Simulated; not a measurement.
Bi2Pd (Urvantsevite):

```
CELL_PARAMETERS angstrom
-1.68100 1.68100 6.49150
1.68100 -1.68100 6.49150
1.68100 1.68100 -6.49150
ATOMIC_POSITIONS crystal
Bi 0.63700 0.63700 0.00000
Bi 0.36300 0.36300 0.00000
Pd 0.00000 0.00000 0.00000
```

- Program: an electronic-structure code
- Task: relaxation of cell and atoms
- Functional: PBEsol
- Dispersion: D4
- Potentials or basis: built-in PAW
- Cutoff: 420 eV (not typed: the program's choice for these potentials)
- k mesh: 11 × 11 × 11
- Occupations: fermi-dirac, width 0.05 eV
- Spin: no spin polarisation

At the start: volume 24.46 Å³/atom.

**Question.** Where does the relaxation end?

**Answer.** It ends after 6 steps and the volume is 23.39 Å³/atom (-4.4 %); space group I4/mmm (No. 139, to 0.05 Å).

Step by step:
| step | energy change (eV) | largest force (eV/Å) | volume (Å³) |
| --- | --- | --- | --- |
| 1 | 0.0000 | 0.1074 | 73.37 |
| 2 | -0.0325 | 0.0055 | 70.63 |
| 3 | -0.0337 | 0.0018 | 70.08 |
| 4 | -0.0338 | 0.0045 | 70.14 |
| 5 | -0.0338 | 0.0004 | 70.16 |
| 6 | -0.0331 | 0.0001 | 70.16 |

Final structure:
```
CELL_PARAMETERS angstrom
-1.66634 1.66634 6.31677
1.66634 -1.66634 6.31677
1.66634 1.66634 -6.31677
ATOMIC_POSITIONS crystal
Bi 0.63888 0.63888 0.00000
Bi 0.36112 0.36112 0.00000
Pd 0.00000 0.00000 0.00000
```

Caveat: the plane-wave basis is chosen anew once the cell has moved, so the energies of steps on either side of that aren't comparable; pairwise dispersion overbinds metals, which lowers pressure and volume; the PAW data sets come from PBE, with cores solved anew for the run's functional, which leaves a small shift of forces and pressure.

Timing: the PBEsol+D4 cell relaxation behind this (3 atoms in its input) took 47 s on 2 threads of Arm Neoverse V2, with a peak memory of 0.5 GiB. Launch command: `dft run input.yaml --threads 2 --pin off --max-ram 5632MiB --backend cpu --events-out ev --progress --plain --runs-dir out`. The host was shared, and the program was a development build.
